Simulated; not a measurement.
Here is a calculation.

Contents of input.yaml:

```yaml
crystal:
  lattice:
    - [0.18960382, -2.17228837, -2.0431441]
    - [-2.01972352, 0.10629521, -1.95983549]
    - [2.38320037, 2.28583939, -4.38944304]
  atoms:
    - { symbol: Cu, position: [0.45623224, 0.53068563, 0.48541174] }
    - { symbol: Cu, position: [0.97428428, 0.98586739, 0.0243612] }
    - { symbol: O, position: [0.80166267, 0.74472112, 0.73928024] }
    - { symbol: O, position: [0.26782081, 0.23872587, 0.25094681] }
hamiltonian:
  xc: pbe
  pseudopotentials: { kind: nc, accuracy: standard }
kpoints:
  mp_grid: { grid: [10, 10, 5] }
  band_path:
    path:
      - [[0.0, 0.0, -0.5], [0.0, 0.0, 0.0], [-0.5, 0.0, 0.0]]
      - [[-0.5, 0.0, -0.5], [0.0, 0.0, 0.0], [0.5, 0.5, 0.5]]
      - [[0.5, 0.5, 0.0], [0.0, 0.0, 0.0], [0.0, 0.5, 0.5]]
      - [[0.0, 0.5, 0.0], [0.0, 0.0, 0.0]]
    npoints: 14
scf:
  occupations: { method: fermi_dirac, width: 0.05 }
  n_extra_bands: 10
output:
  forces: true
  stress: true
  eigenvalues: true
  fatbands: false
  write_density: true
  write_potential: true
  elf: true
  volumetric_format: npy
```

Potentials or basis: PseudoDojo standard (PBE files).

The run is started by

```sh
$ dft run input.yaml --threads 2 --pin off --max-ram 5632MiB --backend cpu --events-out ev --progress --plain --runs-dir out
```

Problem. What does it give for the band gap on the k mesh?

Solution. None (metal or under the smearing width).

Problem. Predict the pressure.

Solution. -3.8 GPa.

Stress tensor (GPa, compression positive):
```
-4.33  1.22  7.74
 1.22 -3.23  1.89
 7.74  1.89 -3.91
```

Caveat: the run has no spin polarisation; semilocal functionals often make such compounds metallic where correlation or magnetic order opens a gap, which also shifts bond lengths; forces of over 1 eV/Å show positions far from the minimum, so gaps and moduli don't describe the material at rest. With open d or f shells a metallic result of PBE can be an artefact of self-interaction; +U or a hybrid may open a gap.

Timing: the PBE band structure behind this (4 atoms in its input) needed 93 s of wall time on 2 threads of Arm Neoverse V1, with a peak memory of 1.2 GiB. The host was shared, so the time is rough. The program was a development build.
